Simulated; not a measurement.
**CdIn₂O₄ — 17O NMR of the central transition**

Cell: a computed structure from the Materials Project (it need not be an observed phase).

Space group Imma (No. 74); a = 6.4841, b = 6.6686, c = 9.3205 Å.

| site | Wyckoff | site symmetry | x | y | z |
| --- | --- | --- | --- | --- | --- |
| Cd | 4d | .2/m. | 0.7500 | 0.7500 | 0.2500 |
| In3 | 4e | mm2 | 0.0000 | 0.2500 | 0.1336 |
| In5 | 4b | 2/m.. | 0.0000 | 0.5000 | 0.5000 |
| O7 | 8i | .m. | 0.7309 | 0.7500 | 0.9980 |
| O9 | 8h | m.. | 0.5000 | 0.9952 | 0.2347 |

One atom of each set is listed; the run and its k-mesh use a cell of 14 atoms with edges of 6.58, 6.58, 6.58 Å.

Level of theory: DFT, r2SCAN, plane waves and PAW, scalar-relativistic, 500 eV cutoff, Γ-centred 7×7×7 k-points, Fermi–Dirac smearing 0.05 eV.

17O has I = 5/2 and Q = -25.58 mb (Pyykkö 2018); at 21.1 T its Larmor frequency is ν₀ = 121.8 MHz. Only the quadrupole interaction is simulated: positions count from each site's isotropic chemical shift, and J coupling is left out, as are shift anisotropy and dipolar coupling, which fast spinning averages.

Simulated pattern of one O site (fast magic-angle spinning, Gaussian broadening 0.1 kHz):

```
offset (kHz)  height
      -2.459       0
      -2.351       5
      -2.243       9
      -2.135       9
      -2.027      10
      -1.919      11
      -1.811      21
      -1.703      34
      -1.596      39
      -1.488      46
      -1.380      67
      -1.272     100
      -1.164      79
      -1.056      71
      -0.948      70
      -0.840      75
      -0.732      94
      -0.625      92
      -0.517      69
      -0.409      59
      -0.301      53
      -0.193      46
      -0.085      17
       0.023       0
```

(1) Which |C_Q| and η does the pattern imply?

## Answers

(1) The pattern spans 2.25 kHz before broadening and its centre of gravity is at -0.972 kHz, which fixes P_Q; the places of the horns and steps fix η. That gives P_Q = 4.44 MHz, |C_Q| = 4.31 MHz and η = 0.44, the values that the calculation gives site O9 (2 In at 2.10–2.19 Å, 2 Cd at 2.31 Å). The other sites have |C_Q| = 3.78 MHz. The sign of C_Q can't be read from the pattern.

At O9 V_zz points along its shortest bond, to In (within 10°).

At this cell the r2SCAN pressure is -6 GPa, so with r2SCAN the cell would shrink if it were relaxed. The entry's cell may itself be off. Without spin–orbit coupling (the program notes it for Cd and In) the gradients can shift by some per cent, and by up to a factor of two, as the program warns. With a gap of 0.5 eV on this mesh, the gradients can still move by some per cent as the k-mesh gets denser.

Time and hardware: the run behind this (14 atoms in its input) took 2.9 min on one thread of Arm Neoverse V1. The command was `dft run input.yaml --threads 1 --pin off --max-ram 2560MiB --backend cpu --events-out ev --progress --plain --runs-dir out`. The host was shared with other jobs. The program was a development build.
